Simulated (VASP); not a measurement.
AgPt3, 4 atoms in the cell. Symmetry: Pm-3m, No. 221, cubic system. Conventional cell: a = 3.874 Å, b = 3.874 Å, c = 3.874 Å, α = 90.00°, β = 90.00°, γ = 90.00°. Ag (site symmetry m-3m) is surrounded by 12 Pt at 2.74 Å. Around Pt (site symmetry 4/mmm) lie 4 Ag at 2.74 Å and 8 Pt at 2.74 Å.  The cell isn't the ideal one: volume scaled by 0.98.

| Property | Result |
| --- | --- |
| Program | VASP 6.6.1 |
| Task | single point |
| Functional | PBE |
| Potentials or basis | VASP PAW PBE potentials, release 64 (Ag, Pt) |
| Cutoff | 520 eV |
| k mesh | 9 × 9 × 9 |
| Occupations | fermi-dirac, width 0.08 eV |
| Spin | no spin polarisation |
| Dipole correction | no |
| Further INCAR settings | ALGO = Fast; EDIFF = 1e-06; NBANDS = 28 |

Potentials or basis: VASP PAW PBE potentials, release 64 (Ag, Pt).

Run with:

```sh
$ cat potpaw_PBE.64/Ag/POTCAR potpaw_PBE.64/Pt/POTCAR > POTCAR
$ mpirun -np 1 vasp_std > vasp.out
```

Hardware: 1 thread of Intel(R) Xeon(R) Platinum 8488C (Sapphire Rapids), with other jobs on the host.

**Question.** Estimate the wall time of this run.

**Answer.** Wall time 37 s on 1 thread of Intel(R) Xeon(R) Platinum 8488C (Sapphire Rapids), with other jobs on the host, peak memory 0.19 GiB. Counts: scf iterations 14, k points 35.
